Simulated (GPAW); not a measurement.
# ScF3 (Pm-3m) in GPAW: settings compared, part 2 of 2

GPAW 26.7.0. Earlier steps stand in the parts before.

## Step 3: Equation of state, SCAN

Input file run.py:

```python
from ase.eos import EquationOfState
from ase.io import Trajectory, read
from ase.units import GPa
from gpaw import GPAW, PW

atoms = read('ScF3.cif')

traj = Trajectory('eos.traj', 'w')
volumes, energies = [], []
for x in [0.94, 0.96, 0.98, 1.0, 1.02, 1.04, 1.06]:
    a = atoms.copy()
    a.set_cell(atoms.cell * x**(1 / 3), scale_atoms=True)
    calc = GPAW(mode=PW(800),
                xc='MGGA_X_SCAN+MGGA_C_SCAN',
                kpts={'size': (6, 6, 6), 'gamma': True},
                occupations={'name': 'fermi-dirac', 'width': 0.05},
                nbands=30,
                convergence={'density': 1e-05, 'energy': 1e-05},
                maxiter=150,
                txt=f'eos-{x:.2f}.txt')
    a.calc = calc
    energies.append(a.get_potential_energy(force_consistent=True))
    volumes.append(a.get_volume())
    p = -a.get_stress()[:3].mean() / GPa
    calc.write(f'eos-{x:.2f}.gpw')
    traj.write(a)
    print(f'{x:.2f} {volumes[-1]:10.4f} A^3 {energies[-1]:14.6f} eV {p:9.3f} GPa', flush=True)

v0, e0, B = EquationOfState(volumes, energies, eos='birchmurnaghan').fit()
print(f'V0 = {v0:.4f} A^3, E0 = {e0:.6f} eV, B0 = {B / GPa:.2f} GPa')
```

Input file ScF3.cif:

```cif
data_ScF3
_cell_length_a 4.01245000
_cell_length_b 4.01245000
_cell_length_c 4.01245000
_cell_angle_alpha 90.00000000
_cell_angle_beta 90.00000000
_cell_angle_gamma 90.00000000
_space_group_name_H-M_alt 'Pm-3m'
_space_group_name_Hall '-P 4 2 3'
_space_group_IT_number 221
loop_
_space_group_symop_operation_xyz
'x,y,z'
'-x,-y,-z'
'-y,x,z'
'y,-x,-z'
'-x,-y,z'
'x,y,-z'
'y,-x,z'
'-y,x,-z'
'x,-y,-z'
'-x,y,z'
'-y,-x,-z'
'y,x,z'
'-x,y,-z'
'x,-y,z'
'y,x,-z'
'-y,-x,z'
'z,x,y'
'-z,-x,-y'
'z,-y,x'
'-z,y,-x'
'z,-x,-y'
'-z,x,y'
'z,y,-x'
'-z,-y,x'
'-z,x,-y'
'z,-x,y'
'-z,-y,-x'
'z,y,x'
'-z,-x,y'
'z,x,-y'
'-z,y,x'
'z,-y,-x'
'y,z,x'
'-y,-z,-x'
'x,z,-y'
'-x,-z,y'
'-y,z,-x'
'y,-z,x'
'-x,z,y'
'x,-z,-y'
'-y,-z,x'
'y,z,-x'
'-x,-z,-y'
'x,z,y'
'y,-z,-x'
'-y,z,x'
'x,-z,y'
'-x,z,-y'
loop_
_atom_site_label
_atom_site_type_symbol
_atom_site_symmetry_multiplicity
_atom_site_Wyckoff_symbol
_atom_site_fract_x
_atom_site_fract_y
_atom_site_fract_z
_atom_site_occupancy
Sc1 Sc 1 a 0.0000000000 0.0000000000 0.0000000000 1
F1 F 3 d 0.0000000000 0.0000000000 0.5000000000 1
```

Potentials or basis: GPAW PAW data sets (gpaw-data 1.2.1), pw.

Started as:

```sh
$ OMP_NUM_THREADS=1 python run.py
```

Standard output:

```text
__  _  _
 | _ |_)|_||  |
 |__||  | ||/\| - 26.7.0

Input parameters:
  mode=PW(ecut=800.0),
  convergence={'density': 1e-05, 'energy': 1e-05},
  kpts=MonkhorstPack(size=(6, 6, 6), gamma=True),
  maxiter=150,
  nbands=30,
  occupations=Occupations(name='fermi-dirac', width=0.05),
  xc=XC(name='MGGA_X_SCAN+MGGA_C_SCAN')

Diagonalizing LCAO Hamiltonian
Converting LCAO to pw mode
   .---------.
  /|         |
 * |         |
 | |         |
 | |         |
 F .---------.
 |F         /
 Sc---F----*

Atoms  # Å, Bohr magnetons
|   | symbol |        x |        y |        z |    initial magnetic moments |
|---|--------|----------|----------|----------|-----------------------------|
| 0 |     Sc | 0.000000 | 0.000000 | 0.000000 | ( 0.0000,  0.0000,  0.0000) |
| 1 |      F | 0.000000 | 0.000000 | 1.965270 | ( 0.0000,  0.0000,  0.0000) |
| 2 |      F | 1.965270 | 0.000000 | 0.000000 | ( 0.0000,  0.0000,  0.0000) |
| 3 |      F | 0.000000 | 1.965270 | 0.000000 | ( 0.0000,  0.0000,  0.0000) |

Unit cell  # Å
| periodic |        x |        y |        z |  lengths |    angles |
|----------|----------|----------|----------|----------|-----------|
|      yes | 3.930540 | 0.000000 | 0.000000 | 3.930540 | 90.000000 |
|      yes | 0.000000 | 3.930540 | 0.000000 | 3.930540 | 90.000000 |
|      yes | 0.000000 | 0.000000 | 3.930540 | 3.930540 | 90.000000 |

Number of symmetries: 48
Symmetry operations  # r_c * U_cc + t_c -> r_c
|    | kind |            matrix            |
|----|------|------------------------------|
|  0 |  E   |  1, 0, 0,  0, 1, 0,  0, 0, 1 |
|  1 |  σ   |  1, 0, 0,  0, 1, 0,  0, 0,-1 |
[... 175 lines left out ...]
- Maximum integral of absolute [eigenst]ate change: 4e-08 eV^2 / valence electron
maximum number of iterations: 150

SCF iterations
|iter     | |      energy | eigst |  dens |
|---------|-|-------------|-------|-------|
|iter:   1| |  -55.550343 | +0.08 |       |
|iter:   2| |  -40.895366 | -0.91 | -0.99 |
|iter:   3| |  -42.258327 | +0.64 | -1.02 |
|iter:   4| |  -39.554657 | -0.20 | -0.98 |
|iter:   5| |  -39.468332 | -1.85 | -1.67 |
|iter:   6| |  -39.472659 | -2.41 | -2.20 |
|iter:   7| |  -39.467412 | -3.03 | -2.33 |
|iter:   8| |  -39.467254 | -4.10 | -3.19 |
|iter:   9| |  -39.467256c| -5.75 | -4.07 |
|iter:  10| |  -39.467256c| -7.17 | -4.76 |
|iter:  11| |  -39.467256c| -7.88c| -5.40c|

Converged in 11 steps
Energy contributions relative to reference atoms: (reference = -28931.125476)

Energy contributions:
  Kinetic:          41.758372
  Coulomb:         -42.230969
  Zero:              0.184263
  External:          0.000000
  Xc:              -39.178922
  Entropy:           0.000000
  Spinorbit:         0.000000
  ----------------------------
  Free energy:     -39.467256
  Extrapolated:    -39.467256

dipole moment: (-34.076974, -34.076974, -34.076974)  # |e|*Ang

Fermi level: 1.411
Eigenvalues  # (at kpt = [0.000, 0.000, 0.000])
| band index |      eig [eV] | occ [0-2] |
|------------|---------------|-----------|
|          0 |       -49.704 |     2.000 |
|        ... |               |           |
|          8 |        -4.200 |     2.000 |
|          9 |        -4.200 |     2.000 |
|         10 |        -3.134 |     2.000 |
|         11 |        -3.134 |     2.000 |
|         12 |        -3.134 |     2.000 |
|         13 |        -3.019 |     2.000 |
[... 8 lines left out ...]
|         22 |        14.891 |     0.000 |
|         23 |        14.891 |     0.000 |
|        ... |               |           |
|         29 |        21.240 |     0.000 |

Gap: 7.466 eV
Transition (v -> c):
  (s=0, k=19, n=15, [0.50, 0.50, 0.50]) -> (s=0, k=0, n=16, [0.00, 0.00, 0.00])
Direct/indirect transitions are different
Direct gap: 7.997 eV
Transition at: (s=0, k=0, n=15, [0.00, 0.00, 0.00])

Stress tensor  # eV/Ang^3
|         x |         y |         z |
|-----------|-----------|-----------|
| -0.039107 |  0.000000 |  0.000000 |
|  0.000000 | -0.039107 |  0.000000 |
|  0.000000 |  0.000000 | -0.039107 |

# Writing to eos-0.94.gpw (mode='')
```

Results:

* Equilibrium volume: 16.29 Å³/atom (rough: see the caveat)
* Bulk modulus: 99 GPa (rough)

Energy against volume, from the lowest point:
```tsv
volume (Å³/atom)	energy (meV/atom)
15.181	25.88
15.504	12.45
15.827	3.91
16.150	0.00
16.473	0.40
16.796	4.23
17.119	11.60
```

Caveat: the PAW data sets were made with another functional, which shifts forces and pressure a little.

## Step 4: Band structure, OLYP

Input file run.py:

```python
from ase.dft.bandgap import bandgap
from ase.io import read, write
from ase.units import GPa
from gpaw import GPAW, PW, setup_paths

setup_paths.insert(0, '.')

atoms = read('ScF3.xyz')

calc = GPAW(mode=PW(800),
            xc='GGA_X_OPTX+GGA_C_LYP',
            kpts={'size': (6, 6, 6), 'gamma': True},
            occupations={'name': 'fermi-dirac', 'width': 0.05},
            nbands=30,
            convergence={'density': 1e-05, 'energy': 1e-05},
            eigensolver='davidson',
            maxiter=150,
            txt='gpaw.txt')
atoms.calc = calc
energy = atoms.get_potential_energy()
forces = atoms.get_forces()
stress = atoms.get_stress()
calc.write('gs.gpw')
write('result.traj', atoms)
print(f'Energy: {energy:.6f} eV')
print('Forces (eV/A):')
print(forces.round(4))
print('Stress (GPa):', (stress / GPa).round(3))
print('Fermi level:', round(calc.get_fermi_level(), 4), 'eV')
print(f'Gap: {bandgap(calc)[0]:.4f} eV, direct: {bandgap(calc, direct=True)[0]:.4f} eV')

path = atoms.cell.bandpath('GXMGRX,MR', npoints=100, eps=1e-4)
bs_calc = calc.fixed_density(kpts=path, symmetry='off', nbands=46,
                             convergence={'bands': 'CBM+6.0', 'eigenstates': 1e-6}, txt='bands.txt')
bs = bs_calc.band_structure()
bs.write('bs.json')
print(f'Gap on the path: {bandgap(bs_calc)[0]:.4f} eV')
```

Input file ScF3.xyz:

```xyz
4
Lattice="4.0124500000 0.0000000000 0.0000000000 0.0000000000 4.0124500000 0.0000000000 0.0000000000 0.0000000000 4.0124500000" Properties=species:S:1:pos:R:3 pbc="T T T"
Sc     0.0000000000      0.0000000000      0.0000000000
F      0.0000000000      0.0000000000      2.0062250000
F      0.0000000000      2.0062250000      0.0000000000
F      2.0062250000      0.0000000000      0.0000000000
```

Potentials or basis: PAW data sets generated in the run's folder for this functional, pw.

Started as:

```sh
$ gpaw-setup -f GGA_X_OPTX+GGA_C_LYP F Sc
$ OMP_NUM_THREADS=1 python run.py
```

Hardware: 1 thread of Arm Neoverse V1, shared host.

It converged, with:

* Free energy: -24.7052 eV
* Pressure: 5.2 GPa
* Band gap on the k mesh: 6.40 eV, indirect (least direct gap 6.91 eV)
* Band gap along the path: 6.40 eV, indirect (least direct gap 6.91 eV)

Levels at the corners of the path, in eV from the valence-band top:
```csv
point,band 13,band 14,band 15,band 16,band 17,band 18,band 19,band 20
Γ,-0.55,-0.52,-0.52,-0.52,6.40,6.40,6.40,7.82
X,-1.07,-0.66,-0.52,-0.52,6.43,7.20,7.20,7.84
M,-1.05,-0.88,-0.88,0.00,7.23,7.23,7.82,8.53
Γ,-0.55,-0.52,-0.52,-0.52,6.40,6.40,6.40,7.82
R,-2.11,0.00,0.00,0.00,7.85,7.85,7.85,10.59
X,-1.07,-0.66,-0.52,-0.52,6.43,7.20,7.20,7.84
M,-1.05,-0.88,-0.88,0.00,7.23,7.23,7.82,8.53
R,-2.11,0.00,0.00,0.00,7.85,7.85,7.85,10.59
```

## Step 5: The runs side by side

| task | level | potentials or basis | k mesh | cutoff (eV) | hybrids on these orbitals | symmetry | oneshot functional | eigensolver | band path | mesh quality | gap on the mesh (eV) | pressure (GPa) |
| --- | --- | --- | --- | --- | --- | --- | --- | --- | --- | --- | --- | --- |
| one-shot levels of the hybrid HSE06 | PBE | GPAW PAW data sets (gpaw-data 1.2.1), pw | 3 × 3 × 3 | 600 | ["HSE06", "YS-PBE0", "B3LYP"] | point_group=False | HSE06 | - | - | coarse | 6.46 | 3.5 |
| equation of state | SCAN | GPAW PAW data sets (gpaw-data 1.2.1), pw | 6 × 6 × 6 | 800 | - | - | - | - | - | not flagged | - | - |
| band structure | OLYP | PAW data sets generated in the run's folder for this functional, pw | 6 × 6 × 6 | 800 | - | - | - | davidson | GXMGRX,MR | not flagged | 6.40 | 5.2 |

Alike in all rows: no spin polarisation; cell as given; smearing fermi-dirac 0.05 eV.

Caveats: some runs use coarse meshes; the cutoff is short for stress and forces, so pressures can be off by a GPa or more (some runs); energy and the plain gap are those of the semilocal run (some runs); the hybrids' values are one shot on its orbitals and mesh (some runs); an odd mesh through Γ misses points on the zone boundary, where band edges often lie (some runs); the PAW data sets were made with another functional, which shifts forces and pressure a little (some runs).

Total energies depend on the potentials used, so only differences within one code and one set of settings carry meaning.
